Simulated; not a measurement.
## Li₅NCl₂: field gradients at two levels of theory

Cell: a computed structure from the Materials Project (it need not be an observed phase), atoms as given.

```cif
data_Li5NCl2
_symmetry_space_group_name_H-M 'P2/m'
_symmetry_Int_Tables_number 10
_cell_length_a 6.7590
_cell_length_b 3.6593
_cell_length_c 9.2491
_cell_angle_alpha 90.000
_cell_angle_beta 94.891
_cell_angle_gamma 90.000
loop_
_atom_site_label
_atom_site_type_symbol
_atom_site_symmetry_multiplicity
_atom_site_Wyckoff_symbol
_atom_site_fract_x
_atom_site_fract_y
_atom_site_fract_z
Li1 Li 2 n 0.5309 0.5000 0.7300
Li2 Li 2 m 0.9609 0.0000 0.7468
Li4 Li 2 m 0.6279 0.0000 0.4359
Li5 Li 2 m 0.3248 0.0000 0.1074
Li8 Li 2 n 0.2138 0.5000 0.4018
N N 2 m 0.6643 0.0000 0.6665
Cl13 Cl 2 n 0.1658 0.5000 0.6610
Cl14 Cl 1 a 0.0000 0.0000 0.0000
Cl15 Cl 1 e 0.5000 0.5000 0.0000
```

One atom of each set is listed.

First run. Level of theory: DFT, PBE, plane waves and PAW, scalar-relativistic, 420 eV cutoff, Γ-centred 4×8×3 k-points, Fermi–Dirac smearing 0.02 eV.

| site | V_zz (10²¹ V/m²) | η |
| --- | --- | --- |
| Li1 | -0.39 | 0.60 |
| Li2 | -0.34 | 0.28 |
| Li4 | -0.43 | 0.48 |
| Li5 | -0.33 | 0.21 |
| Li8 | -0.41 | 0.59 |
| N | -0.16 | 0.57 |
| Cl13 | 4.22 | 0.90 |
| Cl14 | 6.20 | 0.94 |
| Cl15 | -6.40 | 0.52 |

Second run. The same atoms and settings, except that the functional is r2SCAN and the cutoff is 500 eV.

Question: What does the second run give?

Answer: 

```
site   V_zz     η  change of V_zz
 Li1  -0.41  0.61           -0.02
 Li2  -0.36  0.26           -0.02
 Li4  -0.45  0.50           -0.02
 Li5  -0.35  0.19           -0.02
 Li8  -0.43  0.60           -0.02
   N  -0.13  0.23           +0.03
Cl13   3.94  0.91           -0.28
Cl14  -5.57  1.00               –
Cl15  -5.87  0.52           +0.53
```

The largest change of V_zz along a kept axis is on Cl15, from -6.40 to -5.87. In per cent, |V_zz| changes by -8 to -7 on Cl (all sites that start above 0.5, bar those whose gradient vanishes or changes sign or whose main axis turns by over 40°). Where |V_zz| stays above 0.1 and the axes keep their order, η moves most on N, from 0.57 to 0.23. On Cl14 the largest principal value lies along another axis in the second run, so the two V_zz can't be compared directly.

With these PAW files V_zz is typically within 2 to 3 % of all-electron values, but misses above 10 % occur on Li.

Cost: of two timed runs behind this (inputs of 16 atoms), the shorter took 36 s of wall time and the longer 79 s, on one thread of Arm Neoverse V1. Launch command: `dft run input.yaml --threads 1 --pin off --max-ram 2560MiB --backend cpu --events-out ev --progress --plain --runs-dir out`. The hosts were shared with other jobs. The program was a development build.
